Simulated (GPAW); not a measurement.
# NiO (Fm-3m) in GPAW: settings compared, part 2 of 2

GPAW 26.7.0. Earlier steps stand in the parts before.

### Step 4. Band structure, PBE, collinear spin, ferromagnetic start

The input, run.py:

```python
from ase.dft.bandgap import bandgap
from ase.io import read, write
from ase.units import GPa
from gpaw import GPAW, PW, setup_paths

setup_paths.insert(0, '.')

atoms = read('POSCAR')
atoms.set_initial_magnetic_moments([1.0, 0.0])

calc = GPAW(mode=PW(800),
            xc='PBE',
            kpts={'size': (8, 8, 8), 'gamma': True},
            occupations={'name': 'fermi-dirac', 'width': 0.05},
            setups={'Ni': 'jth', 'O': 'jth'},
            nbands=-11,
            convergence={'density': 1e-05, 'energy': 1e-05},
            maxiter=150,
            txt='gpaw.txt')
atoms.calc = calc
energy = atoms.get_potential_energy()
forces = atoms.get_forces()
stress = atoms.get_stress()
calc.write('gs.gpw')
write('result.traj', atoms)
print(f'Energy: {energy:.6f} eV')
print('Forces (eV/A):')
print(forces.round(4))
print('Stress (GPa):', (stress / GPa).round(3))
print('Moments:', calc.get_magnetic_moments().round(3))
print('Fermi level:', round(calc.get_fermi_level(), 4), 'eV')
print(f'Gap: {bandgap(calc)[0]:.4f} eV, direct: {bandgap(calc, direct=True)[0]:.4f} eV')

path = atoms.cell.bandpath('GXWKGLUWLK,UX', npoints=60, eps=1e-4)
bs_calc = calc.fixed_density(kpts=path, symmetry='off', nbands=-18,
                             convergence={'bands': 'CBM+6.0', 'eigenstates': 1e-6}, txt='bands.txt')
bs = bs_calc.band_structure()
bs.write('bs.json')
print(f'Gap on the path: {bandgap(bs_calc)[0]:.4f} eV')
```

The input, POSCAR:

```
NiO
1.0
    0.0000000000      2.0859016414      2.0859016414
    2.0859016414      0.0000000000      2.0859016414
    2.0859016414      2.0859016414      0.0000000000
Ni O
1 1
Direct
    0.0000000000      0.0000000000      0.0000000000
    0.5000000000      0.5000000000      0.5000000000
```

Potentials or basis: JTH PAW 2.0, PBE, pw.

Run with:

```console
$ OMP_NUM_THREADS=1 python run.py
```

gpaw.txt:

```text
__  _  _
 | _ |_)|_||  |
 |__||  | ||/\| - 26.7.0

Input parameters:
  mode=PW(ecut=800.0),
  convergence={'density': 1e-05, 'energy': 1e-05},
  kpts=MonkhorstPack(size=(8, 8, 8), gamma=True),
  maxiter=150,
  nbands=-11,
  occupations=Occupations(name='fermi-dirac', width=0.05),
  setups={'Ni': 'jth', 'O': 'jth'},
  xc=XC(name='PBE')

Diagonalizing LCAO Hamiltonian
Converting LCAO to pw mode

              O

       Ni

Atoms  # Å, Bohr magnetons
|   | symbol |        x |        y |        z |    initial magnetic moments |
|---|--------|----------|----------|----------|-----------------------------|
| 0 |     Ni | 0.000000 | 0.000000 | 0.000000 | ( 0.0000,  0.0000,  1.0000) |
| 1 |      O | 2.085902 | 2.085902 | 2.085902 | ( 0.0000,  0.0000,  0.0000) |

Unit cell  # Å
| periodic |        x |        y |        z |  lengths |    angles |
|----------|----------|----------|----------|----------|-----------|
|      yes | 0.000000 | 2.085902 | 2.085902 | 2.949910 | 60.000000 |
|      yes | 2.085902 | 0.000000 | 2.085902 | 2.949910 | 60.000000 |
|      yes | 2.085902 | 2.085902 | 0.000000 | 2.949910 | 60.000000 |

Number of symmetries: 48
Symmetry operations  # r_c * U_cc + t_c -> r_c
|    | kind |            matrix            |
|----|------|------------------------------|
|  0 |  σ   |  1, 0, 0,  1, 0,-1,  1,-1, 0 |
|  1 |  C2  |  1, 0, 0,  1,-1, 0,  1, 0,-1 |
|  2 |  E   |  1, 0, 0,  0, 1, 0,  0, 0, 1 |
|  3 |  σ   |  1, 0, 0,  0, 0, 1,  0, 1, 0 |
|  4 |  C4  |  1, 0,-1,  1, 0, 0,  1,-1, 0 |
|  5 |  S6  |  1, 0,-1,  1,-1, 0,  1, 0, 0 |
|  6 |  σ   |  1, 0,-1,  0, 1,-1,  0, 0,-1 |
|  7 |  C3  |  1, 0,-1,  0, 0,-1,  0, 1,-1 |
|  8 |  S6  |  1,-1, 0,  1, 0, 0,  1, 0,-1 |
|  9 |  C4  |  1,-1, 0,  1, 0,-1,  1, 0, 0 |
| 10 |  C3  |  1,-1, 0,  0,-1, 1,  0,-1, 0 |
| 11 |  σ   |  1,-1, 0,  0,-1, 0,  0,-1, 1 |
| 12 |  σ   |  0, 1, 0,  1, 0, 0,  0, 0, 1 |
| 13 |  C4  |  0, 1, 0,  0, 1,-1, -1, 1, 0 |
| 14 |  C3  |  0, 1, 0,  0, 0, 1,  1, 0, 0 |
| 15 |  S6  |  0, 1, 0, -1, 1, 0,  0, 1,-1 |
| 16 |  C2  |  0, 1,-1,  1, 0,-1,  0, 0,-1 |
| 17 |  σ   |  0, 1,-1,  0, 1, 0, -1, 1, 0 |
| 18 |  S4  |  0, 1,-1,  0, 0,-1,  1, 0,-1 |
| 19 |  C4  |  0, 1,-1, -1, 1, 0,  0, 1, 0 |
| 20 |  C3  |  0, 0, 1,  1, 0, 0,  0, 1, 0 |
| 21 |  σ   |  0, 0, 1,  0, 1, 0,  1, 0, 0 |
| 22 |  S6  |  0, 0, 1,  0,-1, 1, -1, 0, 1 |
| 23 |  C4  |  0, 0, 1, -1, 0, 1,  0,-1, 1 |
| 24 |  S4  |  0, 0,-1,  1, 0,-1,  0, 1,-1 |
| 25 |  C3  |  0, 0,-1,  0, 1,-1,  1, 0,-1 |
| 26 |  C2  |  0, 0,-1,  0,-1, 0, -1, 0, 0 |
| 27 |  S6  |  0, 0,-1, -1, 0, 0,  0,-1, 0 |
| 28 |  S4  |  0,-1, 1,  1,-1, 0,  0,-1, 0 |
| 29 |  C4  |  0,-1, 1,  0, 0, 1, -1, 0, 1 |
| 30 |  C2  |  0,-1, 1,  0,-1, 0,  1,-1, 0 |
| 31 |  σ   |  0,-1, 1, -1, 0, 1,  0, 0, 1 |
| 32 |  C3  |  0,-1, 0,  1,-1, 0,  0,-1, 1 |
| 33 |  S6  |  0,-1, 0,  0, 0,-1, -1, 0, 0 |
| 34 |  S4  |  0,-1, 0,  0,-1, 1,  1,-1, 0 |
| 35 |  C2  |  0,-1, 0, -1, 0, 0,  0, 0,-1 |
| 36 |  C2  | -1, 1, 0,  0, 1, 0,  0, 1,-1 |
| 37 |  S6  | -1, 1, 0,  0, 1,-1,  0, 1, 0 |
| 38 |  S4  | -1, 1, 0, -1, 0, 1, -1, 0, 0 |
| 39 |  C3  | -1, 1, 0, -1, 0, 0, -1, 0, 1 |
| 40 |  S6  | -1, 0, 1,  0, 0, 1,  0,-1, 1 |
| 41 |  C2  | -1, 0, 1,  0,-1, 1,  0, 0, 1 |
| 42 |  C3  | -1, 0, 1, -1, 1, 0, -1, 0, 0 |
| 43 |  S4  | -1, 0, 1, -1, 0, 0, -1, 1, 0 |
| 44 |  C2  | -1, 0, 0,  0, 0,-1,  0,-1, 0 |
| 45 |  i   | -1, 0, 0,  0,-1, 0,  0, 0,-1 |
| 46 |  σ   | -1, 0, 0, -1, 1, 0, -1, 0, 1 |
| 47 |  C2  | -1, 0, 0, -1, 0, 1, -1, 1, 0 |

BZ-sampling:
  Number of BZ points: 512
  Number of IBZ points: 29

  Monkhorst-Pack size: [8, 8, 8]
  Monkhorst-Pack shift: [0.0625, 0.0625, 0.0625]

K-points  # in reciprocal-cell coordinates
|     |                                coordinates |     weight |
|-----|--------------------------------------------|------------|
|   0 | (  0.00000000,   0.00000000,   0.00000000) | 0.00195312 |
|   1 | (  0.12500000,   0.12500000,   0.00000000) | 0.01171875 |
|   2 | (  0.12500000,   0.12500000,   0.12500000) | 0.01562500 |
|   3 | (  0.25000000,   0.12500000,   0.12500000) | 0.02343750 |
[... 75 lines left out ...]
    |    s |        |      27.211 |    0.749 |
    |   2p |  4.000 |      -9.031 |    0.749 |
    |    p |        |      27.211 |    0.749 |

    Using partial waves for O as LCAO basis

Reference energy: -43416.828353  # eV

eigensolver:
  PPCG
  Converge bands: occupied
  niter=2

density mixing:
  MSR1-Mixer
  Pratt-step length: 0.05
  Maximum mixing coefficient: 0.75
  Old densities: 10
  SVD Regularization: 0.005
  Good broyden scale: 1.0
  Trust region scale: 1.0
  Backstep threshold: 4.0
  History deletion threshold: 6.0
  Fourier metric: weight=20.0, sigma=0.015

occupation numbers:
  Fermi-Dirac:
    width: 0.0500  # eV

poisson solver:
  ecut: 6400.0  # eV

xc functional:
  name: PBE with 2 nearest neighbor stencil

convergence criteria:
- Maximum integral of absolute [dens]ity change: 1e-05 electrons / valence electron
- Maximum [total energy] change in last 3 cyles: 1e-05 eV / valence electron
- Maximum integral of absolute [eigenst]ate change: 4e-08 eV^2 / valence electron
maximum number of iterations: 150

SCF iterations
|iter     | |      energy | eigst |  dens |  magmom |
|---------|-|-------------|-------|-------|---------|
|iter:   1| |  -12.972100 | +0.13 |       |  +1.0009|
|iter:   2| |  -12.877414 | -2.38 | -1.15 |  +0.9935|
|iter:   3| |  -12.671705 | -1.46 | -1.19 |  +0.8793|
|iter:   4| |  -12.698212 | -2.06 | -1.63 |  +0.8595|
|iter:   5| |  -12.669900 | -2.46 | -1.79 |  +0.8486|
|iter:   6| |  -12.679208 | -3.82 | -2.07 |  +0.8763|
|iter:   7| |  -12.684302 | -4.46 | -2.28 |  +0.9358|
|iter:   8| |  -12.713674 | -2.69 | -2.28 |  +1.3996|
|iter:   9| |  -12.702537 | -3.56 | -2.08 |  +1.2385|
|iter:  10| |  -12.713374 | -3.73 | -2.14 |  +1.3379|
|iter:  11| |  -12.696968 | -3.33 | -1.92 |  +1.1455|
[... 6 lines left out ...]
|iter:  18| |  -12.677199 | -2.52 | -2.31 |  +0.8259|
|iter:  19| |  -12.633708 | -2.15 | -2.13 |  -0.0263|
|iter:  20| |  -12.666017 | -2.32 | -1.88 |  +0.6930|
|iter:  21| |  -12.624615 | -2.67 | -2.34 |  +0.1748|
|iter:  22| |  -12.613251 | -3.65 | -2.01 |  +0.0682|
|iter:  23| |  -12.610015 | -4.21 | -2.30 |  +0.0164|
|iter:  24| |  -12.609800 | -5.84 | -2.80 |  +0.0023|
|iter:  25| |  -12.615309 | -3.74 | -3.05 |  +0.1238|
|iter:  26| |  -12.609960 | -4.06 | -2.32 |  +0.0230|
|iter:  27| |  -12.609920 | -4.69 | -2.87 |  -0.0248|
|iter:  28| |  -12.609804c| -4.84 | -2.95 |  +0.0180|
|iter:  29| |  -12.609927c| -4.86 | -3.12 |  -0.0262|
|iter:  30| |  -12.609773c| -4.89 | -2.98 |  +0.0158|
|iter:  31| |  -12.609676 | -5.84 | -3.19 |  +0.0012|
|iter:  32| |  -12.609675c| -7.46c| -4.23 |  -0.0001|
|iter:  33| |  -12.609675c| -9.11c| -5.59c|  -0.0000|

Converged in 33 steps
Energy contributions relative to reference atoms: (reference = -43416.828353)

Energy contributions:
  Kinetic:          -1.359027
  Coulomb:           4.774005
  Zero:             -0.659528
  External:          0.000000
  Xc:              -15.353633
  Entropy:          -0.022984
  Spinorbit:         0.000000
  ----------------------------
  Free energy:     -12.621167
  Extrapolated:    -12.609675

dipole moment: (-22.395186, -22.395186, -22.395186)  # |e|*Ang

Total magnetic moment: (0.000000, 0.000000, -0.000027)

Local magnetic moments
|        x |        y |         z |
|----------|----------|-----------|
| 0.000000 | 0.000000 | -0.000020 |  # Ni   0
| 0.000000 | 0.000000 | -0.000006 |  # O    1

Fermi level: 8.218
Eigenvalues  # (at kpt = [0.000, 0.000, 0.000])
| band index |      eig [eV] | occ [0-1] |      eig [eV] | occ [0-1] |
|------------|---------------|-----------|---------------|-----------|
|          0 |       -94.919 |     1.000 |       -94.919 |     1.000 |
|        ... |               |           |               |           |
|          5 |         5.004 |     1.000 |         5.004 |     1.000 |
|          6 |         5.004 |     1.000 |         5.004 |     1.000 |
|          7 |         5.004 |     1.000 |         5.004 |     1.000 |
|          8 |         6.290 |     1.000 |         6.290 |     1.000 |
|          9 |         6.290 |     1.000 |         6.290 |     1.000 |
|         10 |         6.290 |     1.000 |         6.290 |     1.000 |
[... 8 lines left out ...]
|         19 |        30.796 |     0.000 |        30.796 |     0.000 |
|         20 |        30.796 |     0.000 |        30.796 |     0.000 |
|        ... |               |           |               |           |
|         22 |        34.203 |     0.000 |        34.203 |     0.000 |

No gap
No difference between direct/indirect transitions

Forces  # eV/Ang
|       x |       y |        z |
|---------|---------|----------|
| 0.00000 | 0.00000 | -0.00000 |  # Ni   0
| 0.00000 | 0.00000 |  0.00000 |  # O    1

Stress tensor  # eV/Ang^3
|         x |         y |        z |
|-----------|-----------|----------|
|  0.063380 | -0.000000 | 0.000000 |
| -0.000000 |  0.063380 | 0.000000 |
|  0.000000 |  0.000000 | 0.063380 |

# Writing to gs.gpw (mode='')
```

What came out:

- Free energy: -12.6212 eV
- Pressure: -10.2 GPa
- Band gap along the path: none (metal or under the smearing width)
- Net moment: 0.00 μB per cell

Levels at the corners of the path, in eV from the Fermi level:
Spin up:
```tsv
point	band 10	band 11	band 12	band 13	band 14
Γ	-1.93	-1.93	-1.60	-1.60	1.54
X	-1.20	-0.82	-0.82	-0.67	6.32
W	-1.24	-0.83	-0.80	0.01	8.62
K	-0.96	-0.78	-0.50	0.01	7.93
Γ	-1.93	-1.93	-1.60	-1.60	1.54
L	-1.09	-0.72	1.24	1.24	5.58
U	-0.96	-0.78	-0.50	0.01	7.93
W	-1.24	-0.83	-0.80	0.01	8.62
L	-1.09	-0.72	1.24	1.24	5.58
K	-0.96	-0.78	-0.50	0.01	7.93
U	-0.96	-0.78	-0.50	0.01	7.93
X	-1.20	-0.82	-0.82	-0.67	6.32
```
Spin down:
```csv
point,band 9,band 10,band 11,band 12,band 13,band 14
Γ,-1.93,-1.93,-1.93,-1.60,-1.60,1.54
X,-2.91,-1.20,-0.82,-0.82,-0.67,6.32
W,-1.24,-1.24,-0.83,-0.80,0.01,8.62
K,-1.83,-0.96,-0.78,-0.50,0.01,7.93
Γ,-1.93,-1.93,-1.93,-1.60,-1.60,1.54
L,-1.09,-1.09,-0.72,1.24,1.24,5.58
U,-1.83,-0.96,-0.78,-0.50,0.01,7.93
W,-1.24,-1.24,-0.83,-0.80,0.01,8.62
L,-1.09,-1.09,-0.72,1.24,1.24,5.58
K,-1.83,-0.96,-0.78,-0.50,0.01,7.93
U,-1.83,-0.96,-0.78,-0.50,0.01,7.93
X,-2.91,-1.20,-0.82,-0.82,-0.67,6.32
```

Caveat: the run has no moments, though such compounds are often magnetic; a magnetic state may lie lower; the program truncates these outside data sets; semilocal functionals often make such compounds metallic where correlation or magnetic order opens a gap, which also shifts bond lengths.

### Step 5. Equation of state, LDA, collinear spin, ferromagnetic start

The input, run.py:

```python
from ase import Atoms
from ase.eos import EquationOfState
from ase.io import Trajectory
from ase.units import GPa
from gpaw import GPAW, PW

atoms = Atoms(['Ni', 'O'],
              cell=[[0.0, 2.0859016414, 2.0859016414],
                    [2.0859016414, 0.0, 2.0859016414],
                    [2.0859016414, 2.0859016414, 0.0]],
              scaled_positions=[[0.0, 0.0, 0.0],
                                [0.5, 0.5, 0.5]],
              pbc=True)
atoms.set_initial_magnetic_moments([1.0, 0.0])

traj = Trajectory('eos.traj', 'w')
volumes, energies = [], []
for x in [0.94, 0.96, 0.98, 1.0, 1.02, 1.04, 1.06]:
    a = atoms.copy()
    a.set_cell(atoms.cell * x**(1 / 3), scale_atoms=True)
    calc = GPAW(mode=PW(800),
                xc='LDA',
                kpts={'size': (8, 8, 8), 'gamma': True},
                occupations={'name': 'fermi-dirac', 'width': 0.05},
                setups={'Ni': '10'},
                nbands=-11,
                convergence={'density': 1e-05, 'energy': 1e-05},
                maxiter=150,
                txt=f'eos-{x:.2f}.txt')
    a.calc = calc
    energies.append(a.get_potential_energy(force_consistent=True))
    volumes.append(a.get_volume())
    p = -a.get_stress()[:3].mean() / GPa
    calc.write(f'eos-{x:.2f}.gpw')
    traj.write(a)
    print(f'{x:.2f} {volumes[-1]:10.4f} A^3 {energies[-1]:14.6f} eV {p:9.3f} GPa', flush=True)

v0, e0, B = EquationOfState(volumes, energies, eos='birchmurnaghan').fit()
print(f'V0 = {v0:.4f} A^3, E0 = {e0:.6f} eV, B0 = {B / GPa:.2f} GPa')
```

Potentials or basis: the program's PAW data sets (release 1.2.1) made for this functional, other valence, pw.

Run with:

```console
$ OMP_NUM_THREADS=1 python run.py
```

Results (log left out):

- Equilibrium volume: 8.34 Å³/atom (rough: see the caveat)
- Bulk modulus: 262 GPa (rough)

Energy against volume, from the lowest point:
| volume (Å³/atom) | energy (meV/atom) |
| --- | --- |
| 8.531 | 0.00 |
| 8.713 | 9.11 |
| 8.894 | 23.15 |
| 9.076 | 41.70 |
| 9.257 | 64.20 |
| 9.439 | 90.16 |
| 9.620 | 119.15 |

Caveat: the minimum lies near or beyond the end of the volumes run.

### Step 6. Band structure, r2SCAN, collinear spin, ferromagnetic start

The input, run.py:

```python
from ase.dft.bandgap import bandgap
from ase.io import read, write
from ase.units import GPa
from gpaw import GPAW, PW

atoms = read('NiO.cif')
atoms.set_initial_magnetic_moments([1.0, 0.0])

calc = GPAW(mode=PW(800),
            xc='MGGA_X_R2SCAN+MGGA_C_R2SCAN',
            kpts={'size': (8, 8, 8), 'gamma': True},
            occupations={'name': 'fermi-dirac', 'width': 0.05},
            nbands=22,
            convergence={'density': 1e-05, 'energy': 1e-05},
            maxiter=150,
            txt='gpaw.txt')
atoms.calc = calc
energy = atoms.get_potential_energy()
forces = atoms.get_forces()
stress = atoms.get_stress()
calc.write('gs.gpw')
write('result.traj', atoms)
print(f'Energy: {energy:.6f} eV')
print('Forces (eV/A):')
print(forces.round(4))
print('Stress (GPa):', (stress / GPa).round(3))
print('Moments:', calc.get_magnetic_moments().round(3))
print('Fermi level:', round(calc.get_fermi_level(), 4), 'eV')
print(f'Gap: {bandgap(calc)[0]:.4f} eV, direct: {bandgap(calc, direct=True)[0]:.4f} eV')

path = atoms.cell.bandpath('GXWKGLUWLK,UX', npoints=60, eps=1e-4)
bs_calc = calc.fixed_density(kpts=path, symmetry='off', nbands=31,
                             convergence={'bands': 'CBM+6.0', 'eigenstates': 1e-6}, txt='bands.txt')
bs = bs_calc.band_structure()
bs.write('bs.json')
print(f'Gap on the path: {bandgap(bs_calc)[0]:.4f} eV')
```

The input, NiO.cif:

```cif
data_NiO
_cell_length_a 2.94991039
_cell_length_b 2.94991039
_cell_length_c 2.94991039
_cell_angle_alpha 60.00000000
_cell_angle_beta 60.00000000
_cell_angle_gamma 60.00000000
_space_group_name_H-M_alt 'P1'
_space_group_name_Hall 'P 1'
_space_group_IT_number 1
loop_
_space_group_symop_operation_xyz
'x,y,z'
loop_
_atom_site_label
_atom_site_type_symbol
_atom_site_symmetry_multiplicity
_atom_site_Wyckoff_symbol
_atom_site_fract_x
_atom_site_fract_y
_atom_site_fract_z
_atom_site_occupancy
Ni1 Ni 1 a 0.0000000000 0.0000000000 0.0000000000 1
O1 O 1 a 0.5000000000 0.5000000000 0.5000000000 1
```

Potentials or basis: GPAW PAW data sets (gpaw-data 1.2.1), pw.

Run with:

```console
$ OMP_NUM_THREADS=1 python run.py
```

The run converged. Its results:

```yaml
Free_energy: -20.9860 eV
Pressure: 8.4 GPa
Band_gap_on_the_k_mesh: 0.69 eV, indirect (least direct gap 1.84 eV)
Band_gap_along_the_path: 0.69 eV, indirect (least direct gap 1.67 eV)
Net_moment: 2.00 μB per cell
Site_moments: Ni +1.71; O +0.22 μB
```

Levels at the corners of the path, in eV from the valence-band top:
Spin up:
| point | band 10 | band 11 | band 12 | band 13 |
| --- | --- | --- | --- | --- |
| Γ | -3.04 | -3.04 | -3.04 | 1.93 |
| X | -3.09 | -2.15 | -2.15 | 6.56 |
| W | -2.31 | -2.15 | -1.77 | 9.02 |
| K | -2.27 | -1.98 | -1.64 | 8.28 |
| Γ | -3.04 | -3.04 | -3.04 | 1.93 |
| L | -1.82 | 0.00 | 0.00 | 6.08 |
| U | -2.27 | -1.98 | -1.64 | 8.28 |
| W | -2.31 | -2.15 | -1.77 | 9.02 |
| L | -1.82 | 0.00 | 0.00 | 6.08 |
| K | -2.27 | -1.98 | -1.64 | 8.28 |
| U | -2.27 | -1.98 | -1.64 | 8.28 |
| X | -3.09 | -2.15 | -2.15 | 6.56 |
Spin down:
```
point  band 7  band 8  band 9  band 10  band 11  band 12  band 13
    Γ   -2.37   -2.27   -2.25    -2.17     0.69     0.77     2.48
    X   -3.82   -3.19   -1.17    -1.09     1.25     1.81     7.18
    W   -5.07   -1.42   -1.39    -1.09     1.64     2.40     9.84
    K   -4.25   -1.93   -1.24    -1.00     1.90     2.41     8.90
    Γ   -2.37   -2.27   -2.25    -2.17     0.69     0.77     2.48
    L   -4.62   -1.23   -1.21    -0.86     3.59     3.66     6.36
    U   -4.25   -1.93   -1.29    -0.96     1.91     2.41     8.90
    W   -5.07   -1.42   -1.39    -1.09     1.64     2.40     9.84
    L   -4.62   -1.23   -1.21    -0.86     3.59     3.66     6.36
    K   -4.25   -1.93   -1.24    -1.00     1.90     2.41     8.90
    U   -4.25   -1.93   -1.29    -0.96     1.91     2.41     8.90
    X   -3.82   -3.19   -1.17    -1.09     1.25     1.81     7.18
```

Caveat: the stock nickel data set gives pressures a few GPa off other programs; the PAW data sets were made with another functional, which shifts forces and pressure a little; a cell with one magnetic atom can't hold antiferromagnetic order, which such compounds often take. r2SCAN opens gaps a little over a GGA but as a rule still falls short of measured ones.

### Step 7. The runs side by side

| task | level | potentials or basis | band path | band points | data set | pressure (GPa) | moment (μB) |
| --- | --- | --- | --- | --- | --- | --- | --- |
| equation of state | r2SCAN+D3(BJ) | GPAW PAW data sets (gpaw-data 1.2.1), pw | - | - | - | - | - |
| band structure | SOGGA | PAW data sets generated in the run's folder for this functional, pw | GXWKGLUWLK,UX | 60 | - | -6.0 | 1.06 |
| band structure | PBE | JTH PAW 2.0, PBE, pw | GXWKGLUWLK,UX | 60 | Ni jth, O jth | -10.2 | 0.00 |
| equation of state | LDA | the program's PAW data sets (release 1.2.1) made for this functional, other valence, pw | - | - | Ni 10 | - | - |
| band structure | r2SCAN | GPAW PAW data sets (gpaw-data 1.2.1), pw | GXWKGLUWLK,UX | 60 | - | 8.4 | 2.00 |

Alike in all rows: spin collinear, ferromagnetic start; cell as given; k mesh 8 × 8 × 8; cutoff (eV) 800; smearing fermi-dirac 0.05 eV.

Caveats: the PAW data sets were made with another functional, which shifts forces and pressure a little (some runs); the stock nickel data set gives pressures a few GPa off other programs (some runs); a cell with one magnetic atom can't hold antiferromagnetic order, which such compounds often take (some runs); semilocal functionals often make such compounds metallic where correlation or magnetic order opens a gap, which also shifts bond lengths (some runs); the energies scatter about the fit (some runs); the fit is doubtful: noisy points or a state that changes with volume (some runs).

Total energies depend on the potentials used, so only differences within one code and one set of settings carry meaning.

### Step 8. How close it comes

Step 3. A measured gap of NiO is 4.3 eV (quoted in “Local correlations, non-local screening, multiplets, and band formation in NiO”, 2012, arxiv:1210.6675); the calculated 0.00 eV misses it by -4.30 eV. So large a miss can be the level of theory's own, or it may mean another phase, state or a wrong row. The value is that of SOGGA, without temperature or zero-point motion. The run's magnetic order (collinear spin, ferromagnetic start) needn't be the measured crystal's.

Step 4. Measured gap of NiO: 4.3 eV (quoted in “Local correlations, non-local screening, multiplets, and band formation in NiO”, 2012, arxiv:1210.6675). This calculation gives 0.00 eV (-4.30 eV). So large a miss can be the level of theory's own, or it may mean another phase, state or a wrong row. The value is that of PBE, without temperature or zero-point motion. Semilocal functionals fall short of measured gaps as a rule.
